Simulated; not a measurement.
## Notes on GeBi$_{2}$O$_{5}$

```xyz
16
Lattice="0.0000 5.5688 0.0000 7.9416 -2.7844 0.0000 0.0000 0.0000 -5.4502" Properties=species:S:1:pos:R:3 pbc="T T T"
Bi    2.6647    1.2144   -4.0876
Bi    5.2769    1.5700   -1.3625
Bi    5.2769   -1.5700   -4.0876
Bi    2.6647    4.3544   -1.3625
O     0.0000    3.2243   -2.5670
O     0.0000    2.3445   -5.2921
O     1.5216    0.9356   -1.8204
O     6.4200    1.8488   -4.5455
O     6.4200   -1.8488   -1.8204
O     1.5216    4.6333   -4.5455
Ge    0.0000    3.8213   -4.2915
Ge    0.0000    1.7475   -1.5664
O     4.0185    2.6842   -2.8614
O     3.9232    0.1002   -0.1363
O     3.9232   -0.1002   -2.8614
O     4.0185    2.8846   -0.1363
```

Level: PBE, no spin polarisation; 420 eV; 5×5×5 Γ-centred mesh; fermi-dirac occupations (width 0.1 eV); the program, fixed geometry.

Problem. What is the character of the valence top and the conduction bottom?

Solution. Within 0.7 eV of the edges, the states project mainly on O p (83 %) below the gap and on Bi p (44 %), O p (20 %) and Ge s (15 %) above it.

Problem. Is the cell too large or too small?

Solution. The pressure is 1.2 GPa (compression positive), so with the atoms held at these fractions the cell would first expand. The principal stresses 0.8, 1.0, 1.8 GPa differ, so its shape would change too.

Problem. What is the formation energy?

Solution. -1.39 eV an atom against the elements' usual phases (free molecules for gases, crystals otherwise, with no correction for O₂ or N₂), so it is bound against them; other compounds may still compete. Relaxing would lower it.

Problem. Metal or insulator? Give the gap.

Solution. The gap on the k mesh is 2.56 eV; the mesh may miss the band edges, so the true gap of this level can be smaller.

Problem. Which atom feels the largest force, and which way?

Solution. The largest is on O6 (and as large on other atoms): 0.71 eV/Å, components (0.00, -0.63, -0.33). It makes 173° with the line to a nearest neighbour, Ge11 at 1.78 Å, pointing away from it.

Origin: a database entry at a rescaled volume. Caveats: an odd or shifted mesh can miss the band edges, so this level's true gap may be smaller; no spin-orbit coupling, which can shift this gap by tenths of an eV.

The run behind this (16 atoms in its input) took 56 s (wall time) on one thread of Intel Xeon Platinum 8488C (Sapphire Rapids). Command: `dft run input.yaml --threads 1 --pin off --max-ram 2560MiB --backend cpu --events-out ev --progress --plain --runs-dir out`. The host was shared, so the time is rough. The program was a development build.
